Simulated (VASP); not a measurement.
## CsGeBr3: dielectric tensor with PBEsol

Crystal: CsGeBr3.

```xyz
5
Lattice="3.8704 2.2346 3.1833 -3.8704 2.2346 3.1833 0.0000 -4.4692 3.1833" Properties=species:S:1:pos:R:3 pbc="T T T"
Cs    0.0000    0.0000    0.0323
Ge    0.0000    0.0000    4.6899
Br   -1.9098   -1.1026    3.2582
Br    0.0000    2.2052    3.2582
Br    1.9098   -1.1026    3.2582
```

The cell comes from a database or a generator and needn't be the stable form of this composition.

- Program: VASP 6.6.1
- Task: dielectric tensor
- Functional: PBEsol
- Potentials or basis: VASP PAW PBE potentials, release 64 (Cs_sv, Ge_d, Br)
- Cutoff: 600 eV
- k mesh: 6 × 6 × 6
- Occupations: gaussian, width 0.03 eV
- Spin: no spin polarisation
- Monkhorst-Pack mesh: no
- Further INCAR settings: ALGO = Normal; EDIFF = 1e-08

| Item | Value |
| --- | --- |
| Band gap on the k mesh | 0.44 eV, direct |
| Electronic dielectric tensor (diagonal) | 15.20, 15.20, 17.44 |
| Born charges (mean of the diagonal) | Cs +1.44; Ge +4.87; Br -2.10 e |

Levels at points of the mesh, in eV from the valence-band top:
```csv
k point,band 20,band 21,band 22,band 23,band 24,band 25
"(0.00, 0.00, 0.00)",-2.56,-2.56,-2.56,2.74,3.39,3.39
"(0.50, 0.00, 0.00)",-2.82,-2.79,-1.91,1.47,4.39,4.71
"(0.50, 0.50, 0.00)",-3.07,-2.17,-0.94,1.02,1.06,4.54
"(0.50, 0.50, 0.50)",-2.15,-2.15,0.00,0.44,0.49,0.49
```

Electronic dielectric tensor:
```
15.20  0.00  0.00
 0.00 15.20  0.00
 0.00  0.00 17.44
```

Born effective charge tensors (e):
atom 1, Cs
```
1.45 0.00 0.00
0.00 1.45 0.00
0.00 0.00 1.44
```
atom 2, Ge
```
4.95 0.00 0.00
0.00 4.95 0.00
0.00 0.00 4.71
```
atom 3, Br
```
-3.21 -1.87 -2.61
-1.87 -1.05 -1.51
-2.74 -1.58 -2.05
```
atom 4, Br
```
 0.03  0.00  0.00
 0.00 -4.29  3.02
 0.00  3.16 -2.05
```
atom 5, Br
```
-3.21  1.87  2.61
 1.87 -1.05 -1.51
 2.74 -1.58 -2.05
```

It took 24 min on 2 MPI ranks on Intel(R) Xeon(R) Platinum 8488C (Sapphire Rapids), with other jobs on the host, peak memory 1.4 GiB a rank.

Caveat: the gap is small at this level, which inflates the dielectric constant; spin-orbit coupling is left out, which moves the levels of the heavy elements. A k mesh can miss the band edges.
